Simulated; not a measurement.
Input and command of a calculation (plane waves; scalar-relativistic PAW potentials unless the input names others):

```yaml
crystal:
  lattice:
    - [3.8279994211, 0.0, 0.0]
    - [0.0, 3.8279994211, 0.0]
    - [0.0, 0.0, 3.8279994211]
  atoms:
    - { symbol: CAx, position: [0.0, 0.0, 0.0] }
    - { symbol: Zn, position: [0.5, 0.5, 0.5] }
basis:
  ecutwfc: 420
kpoints:
  mp_grid: { grid: [12, 12, 12] }
hamiltonian:
  xc: pbe
scf:
  occupations: { method: gaussian, width: 0.1 }
  max_iter: 80
output:
  forces: true
  eigenvalues: true
  stress: true
```

```bash
dft run input.yaml --threads 1 --pin off --max-ram 1331MiB --backend cpu --events-out ev --progress --plain --runs-dir out
```

Problem. What will the program do with this input?

Solution. The program refuses it, because of an unknown element (crystal.atoms[0].symbol: "Ca" → "CAx"). With the sound run's settings it is accepted.

Abridged log:
```
Error: YAML parse error: error: line 7 column 17: `CAx` is not an element symbol (H … Og, case-exact)
 --> <input>:7:17
  |
5 |     - [0.0, 0.0, 3.8279994211]
6 |   atoms:
7 |     - { symbol: CAx, position: [0.0, 0.0, 0.0] }
  |                 ^ `CAx` is not an element symbol (H … Og, case-exact)
8 |     - { symbol: Zn, position: [0.5, 0.5, 0.5] }
9 | basis:
  |
```